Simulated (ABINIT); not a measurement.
A run of ABINIT 10.8.3 (patched build) is set up as follows.

The input run.abi:

```
# Pseudopotentials
pp_dirpath "./"
pseudos "Dy.upf, N.upf"

# Structure
acell 3*1.0
rprim
     0.0000000000     4.6345533206     4.6345533206
     4.6345533206     0.0000000000     4.6345533206
     4.6345533206     4.6345533206     0.0000000000
ntypat 2
znucl 66 7
natom 2
typat 1 2
xcart
     0.0000000000     0.0000000000     0.0000000000
     4.6345533206     4.6345533206     4.6345533206

# Plane-wave basis
ecut 36.0

# k points
kptopt 1
ngkpt 3 3 3
nshiftk 1
shiftk 0.0 0.0 0.0

# Exchange and correlation
ixc -427

# Bands and occupations
nband 17
occopt 3
tsmear 0.00183747

# Spin
nsppol 2
spinat
     0.0000000000     0.0000000000     5.0000000000
     0.0000000000     0.0000000000     0.0000000000

# SCF cycle
nstep 60
toldfe 1.0e-7

# Output
iomode 3
prtwf 0
prteig 0
prtebands 0
enunit 1
prtden 1
prtvha 1
prtvclmb 1
prtpot 1
```

Potentials or basis: PseudoDojo NC SR PBE v0.4 lanthanides 3+ (4f in core; v0.4.1 standard for the other elements).

The run is started by

```bash
$ mpirun --bind-to none -np 4 abinit run.abi > log 2>&1
```

Q: What does it give for the pressure?

A: -3.3 GPa.

Q: What does it give for the band gap on the k mesh?

A: 1.49 eV, indirect (least direct gap 2.05 eV).

Q: Predict the net moment.

A: 0.00 μB per cell.

Caveat: the k mesh is coarse (spacing up to 0.74 Å⁻¹), so the values aren't converged, least of all with exact exchange; exact exchange is summed on a coarse mesh, which widens gaps by tenths of an eV; Libxc's HSE differs a little from that of other programs; the magnetic or orbital state may not be the lowest; the potentials were made for another functional, which shifts forces and pressure; spin-orbit coupling is left out, which moves the levels of the heavy elements; an odd mesh through Γ misses points on the zone boundary, where band edges often lie; the 4f electrons are frozen in the core as for a trivalent ion, so they carry no moment and show no levels. The state reached can hang on the start; a lower one may exist.

Timing: the HSE03 single point behind this (2 atoms in its input) needed 2.4 min on 4 MPI ranks of Arm Neoverse V2. The host was shared with other jobs, which can slow a run.
